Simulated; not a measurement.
**Na3BrO: the cell at several levels of theory**

One table from this session's results is given with a row withheld; the runs are named, their logs left out.

Code: an electronic-structure code. PAW datasets, plane waves, zero pressure. (Simulation; spin polarisation is off.)

### The system as given

The symmetry is Pm-3m (No. 221, cubic); a = 4.533 Å in the conventional setting, 18.63 Å³ an atom. Around Na lie 2 O at 2.27 Å and 4 Br at 3.21 Å; around Br lie 12 Na at 3.21 Å; around O lie 6 Na at 2.27 Å.

Coordinates:

```
Na Br O
1.0
     4.53313    0.00000    0.00000
     0.00000    4.53313    0.00000
     0.00000    0.00000    4.53313
Na Br O
3 1 1
Direct
  0.00000 0.50000 0.50000
  0.50000 0.00000 0.50000
  0.50000 0.50000 0.00000
  0.00000 0.00000 0.00000
  0.50000 0.50000 0.50000
```

The first run:

The input, input.yaml:

```yaml
crystal:
  lattice:
    - [4.53313, 0.0, 0.0]
    - [0.0, 4.53313, 0.0]
    - [0.0, 0.0, 4.53313]
  atoms:
    - { symbol: Na, position: [0.0, 0.5, 0.5] }
    - { symbol: Na, position: [0.5, 0.0, 0.5] }
    - { symbol: Na, position: [0.5, 0.5, 0.0] }
    - { symbol: Br, position: [0.0, 0.0, 0.0] }
    - { symbol: O, position: [0.5, 0.5, 0.5] }
kpoints:
  mp_grid: { grid: [6, 6, 6] }
hamiltonian:
  xc: pbe
scf:
  occupations: { method: fermi_dirac, width: 0.02 }
relax:
  f_tol: 0.005
  cell: {}
output:
  write_density: true
  write_potential: true
  elf: true
  volumetric_format: npy
```

Launch:

```
> dft run input.yaml --threads 4 --pin off --max-ram 5529MiB --backend cpu --events-out ev --progress --plain --runs-dir out
```

Among the steps run: Relaxation with PBE; r2SCAN: cell and atoms; PBEsol: cell and atoms; Relaxing with LDA.

One table of the session follows, with a row left open; its other results are not shown here.

```
 level  a (Å)  volume (Å³/atom)
   PBE  4.606            19.548
r2SCAN  4.536            18.664
PBEsol      ?                 ?
   LDA  4.445            17.562
```

Q: Estimate the row for PBEsol from the others.

As computed: a (Å): 4.543; volume (Å³/atom): 18.751. In the column «a (Å)» it lies between r2SCAN (4.536) and PBE (4.606).

In words: From the start to the first minimum the volume moved by +4.9 %. The volume runs from LDA (least) to PBE (most), a spread of 11.3 %, or 3.6 % in length if all axes shared it alike.

Wall-clock times with 5 atoms in the input: PBEsol relaxation, 2.8 s; LDA relaxation, 4.7 s; PBE relaxation, 5.1 s; r2SCAN relaxation, 9.6 s. They ran on 4 threads of Arm Neoverse V1. Each time covers all that its run computed. The hosts were shared, and the program was a development build.
